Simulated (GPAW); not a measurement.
The system is HgS.

```xyz
2
Lattice="0.0000 2.7908 2.7908 2.7908 0.0000 2.7908 2.7908 2.7908 0.0000" Properties=species:S:1:pos:R:3 pbc="T T T"
Hg    0.0000    0.0000    0.0000
S     2.7908    2.7908    2.7908
```

Measurements of this composition are mostly on another form, of space group No. 152.

Base run:

| Item | Value |
| --- | --- |
| Program | GPAW 26.7.0 |
| Functional | LDA |
| Potentials or basis | the program's PAW data sets (release 1.2.1) made for this functional, newer versions |
| Cutoff | 600 eV |
| Basis | pw |
| k mesh | 7 × 7 × 7 |
| Occupations | fermi-dirac, width 0.05 eV |
| Spin | no spin polarisation |

Its results: pressure -6.6 GPa.

The run is repeated on the same cell with these changes: functional from LDA to PBE; potentials or basis from the program's PAW data sets (release 1.2.1) made for this functional, newer versions to PAW data sets generated in the run's folder for this functional. What comes out?

Pressure -0.1 GPa.

Wall time of the runs with 2 atoms in the input: PBE band structure, 49 s; LDA band structure, 52 s. They ran on one thread of Arm Neoverse V2. The times give a sense of scale, and aren't a controlled comparison. The hosts were shared with other jobs.
